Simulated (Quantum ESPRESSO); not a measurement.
Crystal: LaAs.

```xyz
2
Lattice="0.0000 3.0755 3.0755 3.0755 0.0000 3.0755 3.0755 3.0755 0.0000" Properties=species:S:1:pos:R:3 pbc="T T T"
La    3.0755    3.0755    3.0755
As    0.0000    0.0000    0.0000
```

```yaml
Program: Quantum ESPRESSO 7.5
Task: single point
Functional: PBE
Potentials_or_basis: SSSP 1.3 efficiency PBE
Cutoff: 748 eV
Density_cutoff: 5987 eV
k_mesh: 8 × 8 × 8
Occupations: fermi-dirac, width 0.05 eV
Spin: no spin polarisation
```

On this cell: pressure 1.6 GPa; largest force zero by symmetry; band gap on the k mesh none (metal or under the smearing width).

The same run follows on a disturbed copy (atoms moved at random, drawn with an rms of 0.05 Å):

```
CELL_PARAMETERS angstrom
0.00000 3.07550 3.07550
3.07550 0.00000 3.07550
3.07550 3.07550 0.00000
ATOMIC_POSITIONS crystal
La 0.49137 0.49363 0.50858
As 0.00824 0.99519 0.00757
```

Problem. What does the disturbed cell give?

Solution. The energy (extrapolated to zero smearing) moves by +3.8 meV/atom; pressure 1.6 GPa; largest force 0.215 eV/Å; band gap on the k mesh none (metal or under the smearing width).

Forces in eV/Å, atoms in the order of the input:
```
La   0.005  0.140  0.163
As  -0.005 -0.140 -0.163
```

Stress tensor (GPa, compression positive):
```
 1.50  0.00  0.00
 0.00  1.69 -0.08
 0.00 -0.08  1.76
```

Cost: of two timed runs behind this (PBE single point; inputs of 2 atoms), the shorter took 78 s of wall time and the longer 4.4 min, on one thread of Intel Xeon Platinum 8559C (Emerald Rapids). Launch command of the longer: `OMP_NUM_THREADS=1 pw.x -in pw.in > pw.out`. The hosts were shared, so the times are rough.
